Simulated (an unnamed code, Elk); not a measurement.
**ZrRh: levels along high-symmetry lines**

```
CELL_PARAMETERS angstrom
3.28272 0.00000 0.00000
0.00000 3.28272 0.00000
0.00000 0.00000 3.28272
ATOMIC_POSITIONS crystal
Zr 0.50000 0.50000 0.50000
Rh 0.00000 0.00000 0.00000
```

Atoms are numbered in the order listed.

The cell is the one relaxed in the Materials Project (mp-2808), not relaxed further here; entries there can be hypothetical.

Spin polarisation is left out, and whether a magnetic state lies lower isn't shown here.

Level of theory: Elk 11.2.3 with local patches, DFT, PBE, all-electron APW+lo, Dirac cores, scalar-relativistic bands.

Numerical set-up: a Γ-centred 9×9×9 k mesh, Fermi–Dirac smearing of 0.0816 eV, R·Kmax = 8 on the mean sphere radius, lmax = 10, no spin polarisation; the unnamed code's LAPW agrees with Elk's plain run of this crystal in finding no gap (where the two part, Elk's levels and gaps are left out).

Points in fractions of the reciprocal vectors of this cell: Γ (0, 0, 0), X (0, 0.5, 0), M (0.5, 0.5, 0), R (0.5, 0.5, 0.5). The path joins them by straight lines in the order Γ–X–M–Γ–R–X–R–M; legs that retrace an earlier one aren't tabulated. Energies are in eV from the Fermi level.

(1) Metal or insulator at this level of theory?

(2) Tabulate bands 12 to 18, counted from the lowest band of the run, along the path.

Results:

(1) No gap opens: metallic or semimetallic.

(2) 
```
k (1/Å)  point  band 12  band 13  band 14  band 15  band 16  band 17  band 18
   0.00      Γ    -2.33    -2.33    -2.33     1.09     1.09     4.22     4.22
   0.19           -2.34    -2.34    -2.28     0.92     1.17     3.64     3.64
   0.38           -2.38    -2.38    -2.16     0.42     1.30     2.60     2.60
   0.57           -2.41    -2.41    -2.00    -0.25     1.19     1.68     1.68
   0.77           -2.42    -2.42    -1.85    -0.89     0.61     1.06     1.06
   0.96      X    -2.41    -2.41    -1.79    -1.19     0.21     0.84     0.84
   1.15           -2.54    -2.27    -2.08    -0.81    -0.06     1.22     1.24
   1.34           -2.84    -2.62    -1.62    -0.31     0.00     1.70     2.10
   1.53           -3.11    -2.25    -0.57    -0.42     0.89     1.85     3.04
   1.72           -3.42    -1.40    -0.39     0.55     1.53     1.58     3.78
   1.91      M    -3.53    -0.99    -0.26     1.18     1.18     1.74     4.07
   2.14           -3.33    -1.48    -0.69     0.79     1.31     1.59     3.60
   2.37           -2.79    -2.45    -1.75     0.48     1.06     1.36     2.64
   2.59           -2.95    -2.44    -2.20     0.66     0.79     1.27     1.97
   2.82           -2.64    -2.45    -2.02     0.70     1.16     1.88     2.27
   3.04           -2.41    -2.35    -2.21     0.95     1.11     3.39     3.41
   3.27      Γ    -2.33    -2.33    -2.33     1.09     1.09     4.22     4.22
   3.50           -2.40    -2.40    -2.18     1.03     1.03     3.09     3.86
   3.74           -2.63    -2.63    -2.05     0.98     0.98     1.68     3.09
   3.98           -2.96    -2.96    -2.68     1.10     1.10     1.94     2.32
   4.21           -3.24    -3.02    -3.02     0.84     0.84     2.36     2.36
   4.45           -2.60    -2.57    -2.57     0.08     0.08     3.28     3.28
   4.69           -2.29    -2.29    -2.16    -0.62    -0.62     4.32     4.32
   4.93      R    -2.16    -2.16    -2.16    -0.94    -0.94     4.81     4.81
   5.15           -2.47    -2.30    -1.84    -0.81    -0.57     4.18     4.56
   5.38           -2.93    -2.52    -1.39    -0.59     0.06     2.93     4.00
   5.60           -3.19    -2.68    -1.32    -0.38     0.55     1.59     3.63
   5.83           -3.00    -2.60    -1.67    -0.20     0.35     0.80     3.36
   6.05           -2.67    -2.16    -2.15    -0.69    -0.03     0.85     1.76
   6.28      X    -2.41    -2.41    -1.79    -1.19     0.21     0.84     0.84
   7.63      R    -2.16    -2.16    -2.16    -0.94    -0.94     4.81     4.81
   7.87           -2.92    -1.73    -1.73    -0.95    -0.56     3.97     4.79
   8.11           -3.51    -0.97    -0.77    -0.77    -0.30     2.74     4.73
   8.35           -3.53    -0.99    -0.25     0.43     0.43     1.99     4.68
   8.59      M    -3.53    -0.99    -0.26     1.18     1.18     1.74     4.07
```

Wall time of the runs with 2 atoms in the input: unnamed code, 15 s. They ran on one thread (processor not recorded). The unnamed code was a development build.
